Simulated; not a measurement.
Two inputs for In2O3

Cell: a structure deposited in the COD, its atoms then relaxed with PBE in this cell.

Space group R-3c:H (No. 167); a = 5.4870, c = 14.5100 Å, γ = 120.00°.

| site | Wyckoff | site symmetry | x | y | z |
| --- | --- | --- | --- | --- | --- |
| In | 12c | 3. | 0.0000 | 0.0000 | 0.8579 |
| O | 18e | .2 | 0.9626 | 0.3333 | 0.0833 |

One atom of each set is listed; the run and its k-mesh use a cell of 10 atoms with edges of 5.78, 5.78, 5.78 Å.

Reference run. Method: Kohn–Sham DFT, PBE, plane waves and PAW, scalar-relativistic, 420 eV cutoff, Γ-centred 4×4×4 k-points, Fermi–Dirac smearing 0.02 eV.

Question: The input is changed as follows: `hamiltonian.xc`: pbe → rpbe; `kpoints.mp_grid.shift`: not typed → [0.5, 0.5, 0.5]; `scf.mixing.preconditioner`: not typed → kerker. What happens to V_zz (10²¹ V/m²) and η?

Answer: 

```csv
site,V_zz reference,η reference,V_zz changed,η changed
In,4.82,0.00,4.86,0.00
O,-4.41,0.56,-4.45,0.56
```

The largest change of V_zz is on O, from -4.41 to -4.45. In per cent, |V_zz| changes by +1 on In, +1 on O (all sites that start above 0.5). Its pressure is 13 GPa, against 8 GPa in the reference run.

On the reference run: At this cell the PBE pressure is 8 GPa, so with PBE the cell would grow if it were relaxed. Without spin–orbit coupling (the program notes it for In) the gradients can shift by some per cent, and by up to a factor of two, as the program warns.

Cost: of two timed runs behind this (inputs of 10 atoms), the shorter took 6.8 s of wall time and the longer 17 s, on one thread of Arm Neoverse V2. Launch command: `dft run input.yaml --threads 1 --pin off --max-ram 3072MiB --backend cpu --events-out ev --progress --plain --runs-dir out`. The hosts were shared, and the program was a development build.
